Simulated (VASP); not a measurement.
Wanted: the native input for a VASP 6.6.1 run.

```yaml
Task: single point
Functional: PBE
Potentials_or_basis: VASP PAW PBE potentials, release 64 (Tl_d, I)
Cutoff: 520 eV
k_mesh: 6 × 6 × 6
Occupations: fermi-dirac, width 0.05 eV
Spin: no spin polarisation
Further_INCAR_settings: ALGO = Normal; EDIFF = 1e-07; NBANDS = 17
```

The structure of TlI lies in POSCAR:

```
TlI
1.0
    4.1980000000      0.0000000000      0.0000000000
    0.0000000000      4.1980000000      0.0000000000
    0.0000000000      0.0000000000      4.1980000000
Tl I
1 1
Direct
   -0.0009960000     -0.0067040000      0.0059920000
    0.4989270000      0.5047370000      0.4947350000
```

The cell isn't the ideal one: atoms moved at random, drawn with an rms of 0.05 Å.

These files were run (other wordings do the same):

INCAR

```
PREC = Accurate ; ENCUT = 520
EDIFF = 1E-7 ; ISMEAR = -1
SIGMA = 0.05 ; LREAL = False
LASPH = True ; NELM = 80
ALGO = Normal ; ISIF = 2
LWAVE = False ; LCHARG = True
GGA = PE ; LELF = True
LVHAR = True ; NBANDS = 17
```

KPOINTS

```
regular mesh
0
Gamma
  6 6 6
```

Potentials or basis: VASP PAW PBE potentials, release 64 (Tl_d, I).

The run is started by

```bash
$ cat potpaw_PBE.64/Tl_d/POTCAR potpaw_PBE.64/I/POTCAR > POTCAR
$ mpirun -np 1 vasp_std > vasp.out
```

Results of the run:

```yaml
Pressure: 1.2 GPa
Largest_force: 0.020 eV/Å
Band_gap_on_the_k_mesh: 1.62 eV, indirect (least direct gap 1.98 eV)
```

Caveat: spin-orbit coupling is left out, which as a rule narrows the gap of such compounds by several tenths of an eV.

Wall time 2.3 min on 1 thread of AMD EPYC 7R13 Processor (Zen 3), on a shared host, peak memory 0.24 GiB.
